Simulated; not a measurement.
## Zone-centre modes in KSc2F7

Theory: DFT PBE, scalar-relativistic, plane waves, PAW. Settings: plane waves to 420 eV, k-mesh 4×4×6 (Γ-centred), Gaussian smearing 0.05 eV. No spin polarisation.

The undisturbed cell (relaxed at this level; it needn't be the usual structure):

```
K Sc F
1.0
     3.29722   -5.38770    0.00000
     3.29722    5.38770    0.00000
     0.00000    0.00000    4.08102
K Sc F
1 2 7
Direct
  0.00000 0.00000 0.00000
  0.30773 0.69227 0.50000
  0.69227 0.30773 0.50000
  0.29997 0.70003 0.00000
  0.70003 0.29997 0.00000
  0.33496 0.04333 0.50000
  0.66504 0.95667 0.50000
  0.04333 0.33496 0.50000
  0.95667 0.66504 0.50000
  0.50000 0.50000 0.50000
```

Harmonic modes by finite displacements of 0.02 Å, without the LO–TO term.

**Question.** At this geometry, is the structure stable against these modes?

**Answer.** Yes: no mode is imaginary beyond 10 cm⁻¹, and only the three translations lie near zero.

**Question.** List the wavenumbers in cm⁻¹.

**Answer.** 0, 0, 0, 79, 92, 98, 102, 122, 130, 142, 150, 158, 163, 170, 183, 186, 239, 268, 296, 309, 329, 346, 349, 359, 363, 421, 424, 428, 463, 509.

Cost: 1 run of about 2.3 core-minutes, on Intel Xeon 6975P-C (Granite Rapids) (shared hosts).